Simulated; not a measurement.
A series in volume scale on Ba₂NF

Free energy against uniform scaling of the volume at fixed shape and fractions; periodic cell, basis, potentials, k mesh and filling as listed. The results are calculated, by an electronic-structure code.

The cell before it is scaled or strained (space group P4/mmm, No. 123):
```
Ba2NF
1.0
      4.1082     0.0000     0.0000
      0.0000     4.1082     0.0000
      0.0000     0.0000     5.5988
Ba N F
2 1 1
Direct
  0.00000 0.00000 0.00000
  0.50000 0.50000 0.50000
  0.00000 0.00000 0.50000
  0.50000 0.50000 0.00000
```

Settings of every row: functional PBEsol; dispersion none; potentials PAW; wave cutoff 517.02 eV; density cutoff 2068.1 eV; k mesh 6x6x4; k shift 0x0x0; occupations cold; smearing width 0.02 eV; spin none; SCF threshold exponent -10.

Limits: coarse k mesh, up to 40 meV an atom off; no spin-orbit coupling, which can matter with elements this heavy; the cell comes from a prototype or a list of computed structures and needn't be the stable phase.

```csv
row,volume scale,V (Å³/atom),energy above lowest point (meV/atom)
1,0.9,21.261,4.3
2,0.925,21.851,0
3,0.95,22.442,1.7
4,0.975,23.033,8.7
5,1,23.623,20
6,1.025,24.214,?
7,1.05,24.804,52.8
8,1.075,25.395,73.5
9,1.1,25.985,96.6
```

Question: what energy above lowest point should row 6 give?

Worked fit of energy above lowest point. Take u = (V_r/V)^(2/3) − 1 with V_r = 23.328 Å³ an atom, which is twice the finite (Eulerian) strain; such expansions in the strain, on which the Birch-Murnaghan equation of state is built, carry the rest volume and the bulk modulus. The shown rows have u = 0.06381, 0.04457, 0.02615, 0.00852, -0.00834, -0.04008, -0.05503, -0.06939. Least squares give energy above lowest point = 13.77 − 666.5 × u + 7858 × u² + 3949 × u³ meV/atom; a parabola predicts inner rows, each left out in turn, worse (root mean square 0.31 against 0.12 meV/atom). The rows lie off it by 0.0, 0.0, -0.1, 0.0, 0.1, -0.1, -0.1, 0.1. Its lowest point lies at u = 0.0411, or V = 21.96 Å³ an atom, and the curvature there gives the bulk modulus at fixed shape and fractions, B = (4/9)(1 + u)² E″(u)/V = 58.7 GPa. Letting shape and atoms relax would as a rule lower it, by much in layered, chain or molecular crystals. The withheld row has u = -0.02454, so the fit gives 13.77 − 666.5 × (-0.02454) + 7858 × (-0.02454)² + 3949 × (-0.02454)³ = 34.8 meV/atom.

The calculation gave 34.8 meV/atom. The fit meets it to the printed digit.

Cost: 9 timed runs behind this (inputs of 4 atoms) took 4.8 to 5.9 s of wall time each (median 5.2 s), on one thread of Arm Neoverse V1. The hosts were shared with other jobs. The program was a development build.
